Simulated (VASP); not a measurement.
PbO (Litharge):

```
Pb O
1.0
     3.99000    0.00000    0.00000
     0.00000    3.99000    0.00000
     0.00000    0.00000    5.01000
Pb O
2 2
Direct
  0.50000 0.00000 0.76000
  0.00000 0.50000 0.24000
  0.50000 0.50000 0.00000
  0.00000 0.00000 0.00000
```

Base run:

| Quantity | Value |
| --- | --- |
| Program | VASP 6.6.1 |
| Functional | PBE |
| Potentials or basis | VASP PAW PBE potentials, release 64 (Pb_d, O) |
| Cutoff | 520 eV |
| k mesh | 8 × 8 × 6 |
| Occupations | gaussian, width 0.02 eV |
| Spin | no spin polarisation |

Its results: band gap on the k mesh 1.16 eV, indirect (least direct gap 2.11 eV); pressure 3.0 GPa; largest force 0.028 eV/Å.

Task: The run is repeated on the same cell with these changes: functional from PBE to r2SCAN; further incar settings from ALGO = Fast; EDIFF = 1e-06; NBANDS = 28 to ALGO = Normal; EDIFF = 1e-06; NBANDS = 28. What comes out?

Result: Band gap on the k mesh 1.46 eV, indirect (least direct gap 2.52 eV); pressure 0.2 GPa; largest force 0.289 eV/Å.

Caveats: spin-orbit coupling is left out, which as a rule narrows the gap of such compounds by several tenths of an eV; the PAW data sets were made with another functional, which shifts forces and pressure a little (some runs).

Not every run made on this cell is shown here.

Wall-clock times with 4 atoms in the input: PBE band structure, 1.9 min; r2SCAN band structure, 7.3 min. They ran on one MPI rank of Intel Xeon 6975P-C (Granite Rapids). Launch command: `mpirun -np 1 vasp_std > vasp.out`. Each time covers all that its run computed. The hosts were shared, so the times are rough.
